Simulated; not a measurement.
Li2ZrN2: a sublattice moved along a line

These are results of DFT PBEsol, scalar-relativistic, plane waves, PAW, not measurements. Cutoff 420 eV, Γ-centred 9×9×6 k-points, Gaussian smearing of 0.05 eV. No spin polarisation. Energies are free energies at this smearing, counted from the undisturbed cell; pressure is positive in compression.

The undisturbed cell (as given, not relaxed at this level; it stands at -2.8 GPa, and it needn't be the usual structure):

```
CELL_PARAMETERS angstrom
3.27831 0.00000 0.00000
-1.63915 2.83910 0.00000
0.00000 0.00000 5.43381
ATOMIC_POSITIONS crystal
Li 0.66667 0.33333 0.38357
Li 0.33333 0.66667 0.61643
Zr 0.00000 0.00000 0.00000
N 0.66667 0.33333 0.77690
N 0.33333 0.66667 0.22310
```

Every Li atom is moved by x along the Cartesian unit vector (0.000, -0.908, -0.418); the cell and all other atoms stay fixed.

```
  x (Å)  ΔE (meV/cell)
-0.1000           39.1
-0.0500            9.7
 0.0000            0.0
 0.0125            0.6
 0.0250            2.4
 0.0375            5.5
 0.0625           15.2
 0.0750           21.9
 0.0875           29.9
```

Question: Predict the gap on the mesh (eV) at each point.

Answer:
```csv
x (Å),gap on the mesh (eV)
-0.1000,1.71
-0.0500,1.71
0.0000,1.71
0.0125,1.71
0.0250,1.71
0.0375,1.71
0.0625,1.71
0.0750,1.71
0.0875,1.71
```

Timing: 9 of the runs behind this (PBEsol single point; inputs of 5 atoms) took 1.6 to 5.8 s of wall time each (median 5.4 s), on one thread (processor not recorded). Launch command: `dft run input.yaml --threads 1 --pin off --max-ram 1228MiB --backend cpu --events-out ev --progress --plain --runs-dir out`. The program was a development build.
